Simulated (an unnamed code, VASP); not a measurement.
ZrO2: VASP beside the unnamed code

```
Zr O
1.0
     3.62100    0.00000    0.00000
     0.00000    3.62100    0.00000
     0.15847    0.00000    5.28244
Zr O
2 4
Direct
  0.01249 0.00000 0.00039
  0.48751 0.50000 0.49961
  0.99883 0.50000 0.30729
  0.00261 0.50000 0.80800
  0.49739 0.00000 0.69200
  0.50117 0.00000 0.19271
```

Alike in both runs: task single point; functional PBE; k mesh 6 × 6 × 4; occupations gaussian, width 0.02 eV; no spin polarisation.

```csv
,VASP,unnamed code
version,VASP 6.6.1,unnamed code
potentials or method,"VASP PAW PBE potentials, release 64 (Zr_sv, O)","scalar-relativistic, plane waves, PAW"
plane-wave cutoff (eV),520,420
valence electrons in the cell,48,48
```

```tsv
	VASP	unnamed code	unnamed code less VASP
gap on the k mesh at the Fermi level (eV)	4.06	4.07	+0.008
least direct gap on the mesh (eV)	4.14	4.15	+0.007
pressure (GPa)	0.7	0.4	-0.33
largest component of the traceless stress (GPa)	0.30	0.26	-0.041
rms of the force components (eV/Å)	0.010	0.000	-0.0101
```

Atom by atom the forces differ by 0.010 eV/Å (rms over components).

A k mesh can miss the band edges.

How long it took:

- unnamed code: 15 s of wall time on 1 thread of an Intel Xeon 6975P-C (Granite Rapids), started by `dft run input.yaml --threads 1 --pin off --max-ram 2560MiB --backend cpu --events-out ev --progress --plain --runs-dir out`.

Each time is that of a single run on a shared host, so it is rough. A time includes anything else that the run computed. The unnamed code was a development build.
